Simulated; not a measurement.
Input and command of a calculation (plane waves; scalar-relativistic PAW potentials unless the input names others):

```yaml
crystal:
  lattice:
    - [7.2331613433, 0.0, -0.2012880554]
    - [0.0, 12.3010403833, 0.0]
    - [-3.5526587644, 0.0, 9.7221692318]
  atoms:
    - { symbol: H, position: [0.3109302645, 0.2053084788, 0.136712672] }
    - { symbol: H, position: [0.6890697355, 0.7053084788, 0.363287328] }
    - { symbol: H, position: [0.6890697355, 0.7946915212, 0.863287328] }
    - { symbol: H, position: [0.3109302645, 0.2946915212, 0.636712672] }
    - { symbol: C, position: [0.1649515022, 0.1613114858, 0.2775802744] }
    - { symbol: C, position: [0.8350484978, 0.6613114858, 0.2224197256] }
    - { symbol: C, position: [0.8350484978, 0.8386885142, 0.7224197256] }
    - { symbol: C, position: [0.1649515022, 0.3386885142, 0.7775802744] }
    - { symbol: C, position: [0.3482781365, 0.1588534205, 0.2333216677] }
    - { symbol: C, position: [0.6517218635, 0.6588534205, 0.2666783323] }
    - { symbol: C, position: [0.6517218635, 0.8411465795, 0.7666783323] }
    - { symbol: C, position: [0.3482781365, 0.3411465795, 0.7333216677] }
    - { symbol: Cl, position: [0.1079955282, 0.3002725684, 0.2981302944] }
    - { symbol: Cl, position: [0.8920044718, 0.8002725684, 0.2018697056] }
    - { symbol: Cl, position: [0.8920044718, 0.6997274316, 0.7018697056] }
    - { symbol: Cl, position: [0.1079955282, 0.1997274316, 0.7981302944] }
    - { symbol: Cl, position: [0.2099245191, 0.088813359, 0.4346566461] }
    - { symbol: Cl, position: [0.7900754809, 0.588813359, 0.0653433539] }
    - { symbol: Cl, position: [0.7900754809, 0.911186641, 0.5653433539] }
    - { symbol: Cl, position: [0.2099245191, 0.411186641, 0.9346566461] }
    - { symbol: Cl, position: [0.9577357797, 0.1030741886, 0.1406400715] }
    - { symbol: Cl, position: [0.0422642203, 0.6030741886, 0.3593599285] }
    - { symbol: Cl, position: [0.0422642203, 0.8969258114, 0.8593599285] }
    - { symbol: Cl, position: [0.9577357797, 0.3969258114, 0.6406400715] }
    - { symbol: Cl, position: [0.5590967624, 0.2213720695, 0.3602480287] }
    - { symbol: Cl, position: [0.4409032376, 0.7213720695, 0.1397519713] }
    - { symbol: Cl, position: [0.4409032376, 0.7786279305, 0.6397519713] }
    - { symbol: Cl, position: [0.5590967624, 0.2786279305, 0.8602480287] }
    - { symbol: Cl, position: [0.4072695138, 0.0239927057, 0.1995663346] }
    - { symbol: Cl, position: [0.5927304862, 0.5239927057, 0.3004336654] }
    - { symbol: Cl, position: [0.5927304862, 0.9760072943, 0.8004336654] }
    - { symbol: Cl, position: [0.4072695138, 0.4760072943, 0.6995663346] }
basis:
  ecutwfc: 420
kpoints:
  mp_grid: { grid: [4, 2, 2] }
hamiltonian:
  x: pbe
scf:
  occupations: { method: gaussian, width: 0.02 }
  max_iter: 100
output:
  forces: true
  eigenvalues: true
  stress: true
```

```bash
dft run input.yaml --threads 8 --pin off --max-ram 16384MiB --backend cpu --events-out ev --progress --plain --runs-dir out
```

What will the program do with this input?

The program refuses it, because of a misspelt key (the key hamiltonian.xc typed as x). With the key spelt rightly it is accepted.

Abridged log:
```
Error: YAML parse error: error: line 44 column 3: unknown field `x`, expected one of xc, dispersion, noncollinear_xc, pseudopotentials, hubbard, deformation_potential_offset, integrals
  --> <input>:44:3
   |
42 |   mp_grid: { grid: [4, 2, 2] }
43 | hamiltonian:
44 |   x: pbe
   |   ^ unknown field `x`, expected one of xc, dispersion, noncollinear_xc, pseudopotentials, hubbard, deformation_potential_offset, integrals
45 | scf:
46 |   occupations: { method: gaussian, width: 0.02 }
   |
```